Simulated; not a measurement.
All cells below were computed with PBE (plane-wave PAW, no spin polarisation, atoms fixed as given).

Task: Rank them by pressure, from most stretched to most compressed.
A.
S (420 eV, 8×8×7 mesh on the cell that ran, as a rule the primitive one, fermi-dirac 0.1 eV)
Space group Cmce (No. 64). a = 4.809 Å, b = 8.146 Å, c = 4.810 Å, α = 90.00°, β = 90.00°, γ = 90.00°
| atom | site | symmetry | x | y | z |
| --- | --- | --- | --- | --- | --- |
| S | 8f | m.. | 0.5000 | 0.6549 | 0.0810 |
B.
YSnAu (420 eV, 8×8×5 mesh on the cell that ran, as a rule the primitive one, fermi-dirac 0.1 eV)
```cif
data_structure
_symmetry_space_group_name_H-M 'P6_3mc'
_symmetry_Int_Tables_number 186
_cell_length_a 4.6715
_cell_length_b 4.6715
_cell_length_c 7.4298
_cell_angle_alpha 90.000
_cell_angle_beta 90.000
_cell_angle_gamma 120.000
_cell_volume 140.42
loop_
_atom_site_label
_atom_site_type_symbol
_atom_site_symmetry_multiplicity
_atom_site_Wyckoff_symbol
_atom_site_fract_x
_atom_site_fract_y
_atom_site_fract_z
_atom_site_occupancy
Sn1 Sn 2 b 0.66667 0.33333 0.97249 1
Y1 Y 2 a 0.00000 0.00000 0.74980 1
Au1 Au 2 b 0.66667 0.33333 0.57000 1
```
C.
Sr2TaGaO6 (420 eV, 6×6×6 mesh on the cell that ran, as a rule the primitive one, fermi-dirac 0.0512 eV)
```cif
data_structure
_symmetry_space_group_name_H-M 'I4/m'
_symmetry_Int_Tables_number 87
_cell_length_a 5.5731
_cell_length_b 5.5731
_cell_length_c 7.8917
_cell_angle_alpha 90.000
_cell_angle_beta 90.000
_cell_angle_gamma 90.000
_cell_volume 245.11
loop_
_atom_site_label
_atom_site_type_symbol
_atom_site_symmetry_multiplicity
_atom_site_Wyckoff_symbol
_atom_site_fract_x
_atom_site_fract_y
_atom_site_fract_z
_atom_site_occupancy
Sr1 Sr 4 d 0.00000 0.50000 0.25000 1
Ga1 Ga 2 a 0.00000 0.00000 0.00000 1
Ta1 Ta 2 b 0.50000 0.50000 0.00000 1
O1 O 4 e 0.50000 0.50000 0.25010 1
O2 O 8 h 0.23270 0.26710 0.00000 1
```

Result: A (-9.1 GPa), B (1.7 GPa), C (5.5 GPa).

Origins: S, a known structure type with other elements, at an estimated volume; YSnAu, a database entry at a rescaled volume; Sr2TaGaO6, a database entry at a rescaled volume. Caveats for one or more cells: many states at the Fermi level without spin polarisation, so a magnetic state may lie lower.

Cost: 3 timed runs behind this (inputs of 4 to 10 atoms) took 29 s to 1.7 min of wall time each, on one thread (processor not recorded). The program was a development build.
